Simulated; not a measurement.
**K2Se: do energies and stresses tell the same story?**

Method: DFT r2SCAN, scalar-relativistic, plane waves, PAW.

Settings: cutoff 500 eV, Γ-centred mesh 6×6×6 on the computed 3-atom cell, Gaussian smearing of 0.02 eV; no spin polarisation.

Relaxed cell: Fm-3m, a = 7.676 Å, b = 7.676 Å, c = 7.676 Å, α = 90.00°, β = 90.00°, γ = 90.00°, 3 atoms in the primitive cell.

Energies at zero smearing and pressures from the stress tensor, at volumes with shape and atoms relaxed:
```tsv
V (Å³/atom)	E − E(first) (meV/atom)	P (GPa)
35.428	0.00	1.301
36.559	-6.72	0.621
37.690	-9.00	0.043
38.820	-7.52	-0.449
39.951	-2.84	-0.867
```

**Question.** Check P = −dE/dV between neighbouring volumes, and get the bulk modulus from the pressures alone.

**Answer.** With 1 eV/Å³ = 160.2 GPa:
```csv
middle V (Å³/atom),−ΔE/ΔV (GPa),mean P (GPa)
35.994,0.952,0.961
37.124,0.324,0.332
38.255,-0.210,-0.203
39.386,-0.663,-0.658
```

The two differ by 0.009 GPa at most. The mean of two end pressures misses the average over a step by about ΔV² P″/12, up to 0.009 GPa here; with that taken off 0.000 GPa remains. Around V = 37.690 Å³/atom, the two neighbours give B = −V ΔP/ΔV = 37.690 × 1.069 / 2.261 = 17.8 GPa, against B0 = 17.6 GPa from the Birch–Murnaghan fit of the energies.

Wall-clock times with 3 atoms in the input, where recorded: r2SCAN single point (5 runs), 4.7 to 36 s each; r2SCAN cell relaxation, 10 s. They ran on one thread of Intel Xeon Platinum 8488C (Sapphire Rapids). This isn't a like-for-like benchmark. The hosts were shared with other jobs. The program was a development build.
